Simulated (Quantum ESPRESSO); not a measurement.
Crystal: AlPt3.

```
CELL_PARAMETERS angstrom
3.88993 0.00000 0.00000
0.00000 3.88993 0.00000
0.00000 0.00000 3.88993
ATOMIC_POSITIONS crystal
Pt 0.50000 0.00000 0.50000
Pt 0.50000 0.50000 0.00000
Pt 0.00000 0.50000 0.50000
Al 0.00000 0.00000 0.00000
```

The cell comes from a database or a generator and needn't be the stable form of this composition.

| Item | Value |
| --- | --- |
| Program | Quantum ESPRESSO 7.5 |
| Task | phonons |
| Functional | LDA |
| Potentials or basis | JTH 2.0 LDA |
| Cutoff | 707 eV |
| Density cutoff | 4245 eV |
| k mesh | 7 × 7 × 7 |
| Occupations | gaussian, width 0.136 eV |
| Spin | no spin polarisation |
| Form of the LDA correlation | PW92 |
| Mixing beta | 0.5 |
| Most SCF iterations | 120 |
| SCF threshold | 8e-10 Ry |

The cell and the atoms were relaxed first, to 14.27 Å³/atom (a = 3.850 Å, b = 3.850 Å, c = 3.850 Å, α = 90.00°, β = 90.00°, γ = 90.00°), and the response was taken there.

Q: Where do the zone-centre optical modes lie?

A: T2u at 108 cm⁻¹ (silent); T1u at 173 cm⁻¹ (IR); T1u at 227 cm⁻¹ (IR).

Optical modes at Γ, degenerate ones joined:
```
cm⁻¹  components  symmetry  active in
 108           3       T2u     silent
 173           3       T1u         IR
 227           3       T1u         IR
```

Caveat: the mesh is thin for the phonons of a metal.

Time and hardware: the LDA phonon run behind this took 19 min of wall time on one thread of Arm Neoverse V1. The host was shared, so the time is rough.
